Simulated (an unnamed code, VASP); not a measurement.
**HfSi in VASP and in the unnamed code**

Contents of INCAR:

```
SYSTEM = HfSi
ALGO     = Fast           ! electronic algorithm
EDIFF    = 1E-6           ! SCF threshold, eV
ENCUT    = 520            ! plane-wave cutoff, eV
GGA      = PE             ! functional
ISIF     = 2              ! what is computed and relaxed
ISMEAR   = 0              ! smearing method
LASPH    = .True.         ! aspherical terms in the spheres
LCHARG   = .False.        ! write CHGCAR
LREAL    = .False.        ! projectors in reciprocal space
LWAVE    = .False.        ! write WAVECAR
NBANDS   = 38             ! bands
NELM     = 100            ! most SCF steps
PREC     = Accurate       ! precision mode
SIGMA    = 0.1            ! smearing width, eV
```

File KPOINTS:

```
k-points
0
Gamma
  4 6 4
  0 0 0
```

Contents of POSCAR:

```
HfSi
1.0
    6.8623964900      0.0000000000      0.0000000000
    0.0000000000      3.7682256600      0.0000000000
    0.0000000000      0.0000000000      5.2234471500
Hf Si
4 4
Direct
    0.6751441400      0.2500000000      0.3743924000
    0.3248558600      0.7500000000      0.6256076000
    0.8248558600      0.7500000000      0.8743924000
    0.1751441400      0.2500000000      0.1256076000
    0.5431242300      0.2500000000      0.8608704700
    0.4568757700      0.7500000000      0.1391295300
    0.9568757700      0.7500000000      0.3608704700
    0.0431242300      0.2500000000      0.6391295300
```

Input for the unnamed code:

```yaml
crystal:
  lattice:
    - [6.86239649, 0.0, 0.0]
    - [0.0, 3.76822566, 0.0]
    - [0.0, 0.0, 5.22344715]
  atoms:
    - { symbol: Hf, position: [0.67514414, 0.25, 0.3743924] }
    - { symbol: Hf, position: [0.32485586, 0.75, 0.6256076] }
    - { symbol: Hf, position: [0.82485586, 0.75, 0.8743924] }
    - { symbol: Hf, position: [0.17514414, 0.25, 0.1256076] }
    - { symbol: Si, position: [0.54312423, 0.25, 0.86087047] }
    - { symbol: Si, position: [0.45687577, 0.75, 0.13912953] }
    - { symbol: Si, position: [0.95687577, 0.75, 0.36087047] }
    - { symbol: Si, position: [0.04312423, 0.25, 0.63912953] }
basis:
  ecutwfc: 420
kpoints:
  mp_grid: { grid: [4, 6, 4] }
hamiltonian:
  xc: pbe
scf:
  occupations: { method: gaussian, width: 0.1 }
output:
  forces: true
  stress: true
  eigenvalues: true
```

The cell comes from a database or a generator and needn't be the stable form of this composition.

Alike in both runs: task single point; functional PBE; k mesh 4 × 6 × 4; occupations gaussian, width 0.1 eV; no spin polarisation.

```csv
,VASP,unnamed code
version,VASP 6.6.1,unnamed code
potentials or method,"VASP PAW PBE potentials, release 64 (Hf_pv, Si)","scalar-relativistic, plane waves, PAW"
plane-wave cutoff (eV),520,420
valence electrons in the cell,56,120
```

```tsv
	VASP	unnamed code	unnamed code less VASP
gap on the k mesh at the Fermi level (eV)	none	none	-
pressure (GPa)	2.4	2.6	+0.13
largest component of the traceless stress (GPa)	0.19	0.17	-0.013
rms of the force components (eV/Å)	0.043	0.045	+0.0024
```

Atom by atom the forces differ by 0.004 eV/Å (rms over components). A gap of «none» marks a metal or a gap that the smearing closes. With one functional, cell and mesh, what is left measures potentials, basis and numerics. The two sets of potentials don't hold the same shells in valence.

Spin-orbit coupling is left out, which matters for the levels of Hf.

Cost of the runs:

|  | VASP | unnamed code |
| --- | --- | --- |
| wall time | not given | 10 s |
| run on | 1 core | 8 threads |
| processor | Intel Xeon Platinum 8488C (Sapphire Rapids) | AMD EPYC (Zen 3) |
| launch command | `mpirun -np 1 vasp_std > vasp.out` | `dft run input.yaml --threads 8 --pin off --max-ram 20480MiB --backend cpu --events-out ev --progress --plain --runs-dir out` |

Each run was timed once on a host shared with other jobs, which can slow it. A time includes anything else that the run computed. The unnamed code was a development build. These times show the scale of the cost.
